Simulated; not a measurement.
**SmS: equation of state with LDA**

The system is SmS.

```
CELL_PARAMETERS angstrom
0.00000 2.94000 2.94000
2.94000 0.00000 2.94000
2.94000 2.94000 0.00000
ATOMIC_POSITIONS crystal
Sm 0.50000 0.50000 0.50000
S 0.00000 0.00000 0.00000
```

```
Program             : unnamed code
Task                : equation of state
Functional          : LDA
Potentials or basis : built-in PAW
Cutoff              : 420 eV
Density cutoff      : 1680 eV
k mesh              : 8 × 8 × 8
Occupations         : fermi-dirac, width 0.05 eV
Spin                : collinear spin, ferromagnetic start
Starting moments    : [5.0, 0.0] μB
```

```json
{"Equilibrium volume": "22.35 Å³/atom (rough: see the caveat)", "Bulk modulus": "75 GPa (rough)"}
```

Energy against volume, from the lowest point:
| volume (Å³/atom) | energy (meV/atom) |
| --- | --- |
| 23.887 | 0.00 |
| 24.396 | 15.15 |
| 24.904 | 33.45 |
| 25.412 | 54.48 |
| 25.920 | 77.86 |
| 26.429 | 103.29 |
| 26.937 | 130.53 |

All runs of the series together: 41 s on 2 threads of Arm Neoverse V1, with other jobs on the host.

Caveat: the minimum lies near or beyond the end of the volumes run; without U or exact exchange the f levels are misplaced, which can close gaps and shift moments and volumes. The state reached can hang on the start; a lower one may exist.
